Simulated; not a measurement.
## CuCl2 under changes of volume

One of the cells (29.413 Å³/atom); the others are scaled copies at fixed shape and fractional positions:

```xyz
3
Lattice="4.5206 0.0000 0.0000 0.0000 4.5206 0.0000 0.0000 0.0000 4.3177" Properties=species:S:1:pos:R:3 pbc="T T T"
Cu    0.0000    0.0000    0.0000
Cl    0.0000    2.2603    0.0000
Cl    2.2603    0.0000    0.0000
```

Measurements of this composition are mostly on another form, of space group No. 12.

```yaml
Program: an electronic-structure code
Functional: LDA
Potentials_or_basis: built-in PAW
Cutoff: "420 eV (not typed: the program's choice for these potentials)"
k_mesh: 6 × 6 × 6
Occupations: fermi-dirac, width 0.05 eV
Spin: no spin polarisation
```

```csv
volume (Å³/atom),energy over the lowest point (meV/atom),pressure (GPa)
27.648,0.00,-1.2
28.236,6.07,-2.0
28.824,?,?
29.413,26.07,-3.3
30.001,39.38,-3.9
30.589,54.53,-4.3
31.177,71.29,-4.7
```

Q: What does the run at 28.824 Å³/atom give?

A: Energy over the lowest point 14.87 meV/atom; pressure -2.7 GPa.

Worked out: A Birch-Murnaghan fit of order 3 (a polynomial in V^(-2/3)) to the other rows has its minimum at 26.85 Å³/atom, just outside them, with B0 = V·E''(V) = 46 GPa and B' = 4.9 at fixed shape and positions, which overstates the stiffness. It gives 14.86 meV/atom at 28.824 Å³/atom, against the run's 14.87, and -dE/dV = -2.7 GPa, against -2.7.

Energies are extrapolated to zero smearing.

Caveats: an odd number of electrons without spin polarisation forces a metal; a magnetic or distorted state may lie lower; the run has no spin polarisation; the PAW data sets come from PBE, with cores solved anew for the run's functional, which leaves a small shift of forces and pressure.

Cost: 7 timed runs behind this (LDA single point; inputs of 3 atoms) needed 2.7 to 4.3 s of wall time each (median 3.5 s), on one thread of Intel Xeon at 2.3 GHz. Launch command: `dft run input.yaml --threads 1 --pin off --max-ram 3584MiB --backend cpu --events-out ev --progress --plain --runs-dir out`. The hosts were shared, and the program was a development build.
